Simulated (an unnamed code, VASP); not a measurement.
**One calculation of GeH, two programs**

File INCAR:

```
SYSTEM = GeH
PREC = Accurate
ENCUT = 520
EDIFF = 1E-6
ISMEAR = 0
SIGMA = 0.1
LREAL = .False.
LASPH = .True.
NELM = 100
ALGO = Normal
ISIF = 2
LWAVE = .False.
LCHARG = .False.
GGA = PE
NBANDS = 23
```

Contents of KPOINTS:

```
regular mesh
0
Gamma
  6 6 4
  0 0 0
```

POSCAR

```
GeH
1.0
    3.2340794088      0.0000000000      0.0000000000
   -1.6170397043      2.8007949258      0.0000000000
    0.0000000000      0.0000000000      6.2342025024
H Ge
2 2
Direct
    0.3333333300      0.6666666700      0.7738280800
    0.6666666700      0.3333333300      0.2261719200
    0.3333333300      0.6666666700      0.5470842700
    0.6666666700      0.3333333300      0.4529157300
```

Input for the unnamed code:

```yaml
crystal:
  lattice:
    - [3.2340794088, 0.0, 0.0]
    - [-1.6170397043, 2.8007949258, 0.0]
    - [0.0, 0.0, 6.2342025024]
  atoms:
    - { symbol: H, position: [0.33333333, 0.66666667, 0.77382808] }
    - { symbol: H, position: [0.66666667, 0.33333333, 0.22617192] }
    - { symbol: Ge, position: [0.33333333, 0.66666667, 0.54708427] }
    - { symbol: Ge, position: [0.66666667, 0.33333333, 0.45291573] }
basis:
  ecutwfc: 420
kpoints:
  mp_grid: { grid: [6, 6, 4] }
hamiltonian:
  xc: pbe
scf:
  occupations: { method: gaussian, width: 0.1 }
output:
  forces: true
  stress: true
  eigenvalues: true
```

Alike in both runs: task single point; functional PBE; k mesh 6 × 6 × 4; occupations gaussian, width 0.1 eV; no spin polarisation.

```csv
,VASP,unnamed code
version,VASP 6.6.1,unnamed code
potentials or method,"VASP PAW PBE potentials, release 64 (H, Ge_d)","scalar-relativistic, plane waves, PAW"
plane-wave cutoff (eV),520,420
valence electrons in the cell,30,30
```

The unnamed code gave:

* gap on the k mesh at the Fermi level (eV): 1.23
* least direct gap on the mesh (eV): 1.23
* pressure (GPa): 73.5
* largest component of the traceless stress (GPa): 35.30
* rms of the force components (eV/Å): 2.784

Question: Which values does VASP return?

Answer: gap on the k mesh at the Fermi level (eV): 1.24; least direct gap on the mesh (eV): 1.24; pressure (GPa): 75.0; largest component of the traceless stress (GPa): 36.87; rms of the force components (eV/Å): 2.894.

Atom by atom the forces differ by 0.135 eV/Å (rms over components).

Caveats: the cell as given lies far from equilibrium; so large a pressure means that the cell lies far from this level's equilibrium, or that cutoff or potentials fall short (VASP); forces of over 1 eV/Å show positions far from the minimum, so gaps and moduli don't describe the material at rest. A k mesh can miss the band edges.

Run times:

|  | unnamed code | VASP |
| --- | --- | --- |
| wall time | 1.6 s | not given |
| run on | 1 thread | 1 core |
| processor | not recorded | Intel Xeon Platinum 8488C (Sapphire Rapids) |
| launch command | `dft run input.yaml --threads 1 --pin off --max-ram 1331MiB --backend cpu --events-out ev --progress --plain --runs-dir out` | `mpirun -np 1 vasp_std > vasp.out` |

Each time is that of a single run on a host shared with other jobs, which can slow it. A time includes anything else that the run computed. The unnamed code was a development build.
